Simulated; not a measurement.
Free-standing chains of the atoms of TaC, named by their start (strip: triangular double chain, ladder: square double chain); atoms and period are relaxed, and energies count from relaxed bulk TaC (Fm-3m, 10.94 Å³/atom, gap on the mesh 0.00 eV).

Level of theory: DFT PBEsol, scalar-relativistic, plane waves, PAW.

Cutoff 420 eV, Gaussian smearing of 0.05 eV, energies at zero smearing, symmetry of each start kept, collinear spin where a moment is listed.

| start | atoms | k mesh | excess energy (eV per host atom) | period (Å) | highest filled level or Fermi level under vacuum (eV) | size of the moment (μB per cell) |
| --- | --- | --- | --- | --- | --- | --- |
| linear chain | 2 | 1×1×16 | 4.683 | 3.892 | 4.71 | 1.63 |
| dimerised chain | 2 | 1×1×16 | 4.683 | 3.892 | 4.71 | 1.63 |
| zigzag chain | 2 | 1×1×18 | 3.816 | 3.150 | 4.58 | 0.55 |
| ladder chain | 4 | 1×1×16 | 2.666 | 4.177 | - | 0.15 |
| strip chain* | 2 | 1×1×30 | 3.816 | 3.155 | 4.60 | 0.48 |

Zero in every row: gap on the mesh (eV).

* ends far from its start.

Spin-orbit coupling is left out, which matters for the bands of heavy elements.

Each run keeps its start's symmetry and one magnetic start, so lower states can exist. Rows stand on unlike meshes and boxes, so starts that end alike can differ by a few hundredths of an eV per atom.

Cost: 5 runs of about 20 core-minutes in all, on Intel Xeon Platinum 8259CL (Skylake/Cascade Lake) (shared hosts).